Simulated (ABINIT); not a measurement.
The system is GaSb.

```xyz
2
Lattice="-1.5559 2.6750 2.8933 1.5559 -2.6750 2.8933 1.5559 2.6750 -2.8933" Properties=species:S:1:pos:R:3 pbc="T T T"
Sb    0.0000    0.0000    2.8933
Ga    0.0000    0.0000    0.0000
```

Measurements of this composition are mostly on another form, of space group No. 216.

* Program: ABINIT 10.8.3 (patched build)
* Task: single point
* Functional: PBE
* Potentials or basis: JTH PAW PBE v2.0
* Cutoff: 463 eV
* k mesh: 10 × 10 × 10
* Occupations: fermi-dirac, width 0.05 eV
* Spin: no spin polarisation

On this cell: pressure -0.3 GPa; largest force under 0.003 eV/Å; band gap on the k mesh none (metal or under the smearing width).

The same run follows on a disturbed copy (atoms moved at random, drawn with an rms of 0.05 Å):

```
CELL_PARAMETERS angstrom
-1.55590 2.67500 2.89331
1.55590 -2.67500 2.89331
1.55590 2.67500 -2.89331
ATOMIC_POSITIONS crystal
Sb 0.50545 0.50695 0.00143
Ga 0.01139 0.02170 0.01871
```

Q: What does the disturbed cell give?

A: The energy (extrapolated to zero smearing) moves by +0.2 meV/atom; pressure -0.3 GPa; largest force 0.042 eV/Å; band gap on the k mesh none (metal or under the smearing width).

Forces on the atoms (eV/Å):
```
Sb  -0.005  0.028  0.031
Ga   0.005 -0.028 -0.031
```

Stress tensor (GPa, compression positive):
```
 0.70  0.02  0.00
 0.02 -0.62  0.00
 0.00  0.00 -1.05
```

Of two timed runs behind this (PBE single point; inputs of 2 atoms), the shorter took 57 s of wall time and the longer 2.5 min, on one thread of AMD EPYC 9R45 (Zen 5). Launch command: `abinit run.abi > log 2>&1`. The hosts were shared, so the times are rough.
